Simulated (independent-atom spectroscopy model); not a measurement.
Line intensities are computed for a thin foil, without absorption or detector efficiency. Only a fixed set of main lines is modelled (Kα, Kβ; from Sc Lℓ, Lη, Lα, Lβ1-4,6,15, Lγ1-3; from Gd Mα and Mβ, which are rough), and Siegbahn partners within 80 eV are merged at their weighted mean. Lines under 0.5 % are left out. Conditions: 200 keV beam, spectrum up to 10 keV.

**Question.** Every element of the compound shows at least one peak. Which elements are present, and in what ratio?

| energy (keV) | relative intensity |
| --- | --- |
| 2.016 | 3.0 |
| 2.120 | 0.89 |
| 2.293 | 78.2 |
| 2.307 | 100.0 |
| 2.395 | 28.1 |
| 2.458 | 0.51 |
| 2.464 | 6.2 |
| 2.467 | 6.2 |
| 2.518 | 2.6 |
| 2.623 | 0.97 |
| 2.831 | 0.98 |

In this model the signal per atom, relative to the largest, is 1.00 for the peak at 2.293, 0.853 for the peak at 2.307.

**Answer.** Mo₂S₃. Assignments: 2.016 Mo Lℓ, 2.120 Mo Lη, 2.293 Mo Lα1,2, 2.307 S Kα1,2, 2.395 Mo Lβ1, 2.458 Mo Lβ6, 2.464 S Kβ1,3, 2.467 Mo Lβ3,4, 2.518 Mo Lβ2,15, 2.623 Mo Lγ1, 2.831 Mo Lγ2,3. Intensity over signal per atom gives Mo 78.2/1.00 ≈ 78, S 100.0/0.853 ≈ 120, in the ratio 2 : 3.
